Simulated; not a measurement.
Runs of the program on CsCaF3. The structure is cubic, space group Pm-3m (No. 221). The conventional cell has a = 4.521 Å, b = 4.521 Å, c = 4.521 Å, α = 90.00°, β = 90.00°, γ = 90.00°. Around Cs (site symmetry m-3m) lie 12 F at 3.20 Å. Ca (site symmetry m-3m) has 6 F at 2.26 Å as nearest neighbours. Around F (site symmetry 4/mmm) lie 2 Ca at 2.26 Å. The cell comes from a database or a generator and needn't be the stable form of this composition.

```tsv
task	level	cutoff (eV)	basis error allowed	gap on the mesh (eV)	pressure (GPa)
single point	PBEsol	283	0.001 eV/atom	6.97	-0.9
band structure	LDA	261	0.002 eV/atom	(a)	-4.1
band structure	PBEsol	262	0.002 eV/atom	6.97	-0.9
band structure	r2SCAN	261	0.002 eV/atom	8.03	-0.1
```

Alike in all rows: potentials or basis all-electron LAPW, scalar-relativistic; no spin polarisation; cell as given; k mesh 6 × 6 × 6; smearing fermi-dirac 0.05 eV.

Fill in the values left out.

(a) 6.82.

Caveats: spin-orbit coupling is left out, which moves the levels of the heavy elements.

A k mesh can miss the band edges, and the runs leave out spin-orbit coupling on Cs.

Not every run made on this cell is shown here.

Wall time of the runs with 5 atoms in the input: LDA band structure, 8.6 s; PBEsol single point, 8.7 s; PBEsol band structure, 9.1 s; r2SCAN band structure, 11 s. They ran on 4 threads of Arm Neoverse V1 or Intel Xeon Platinum 8259CL (Skylake/Cascade Lake). Each time covers all that its run computed. The hosts were shared, and the program was a development build.
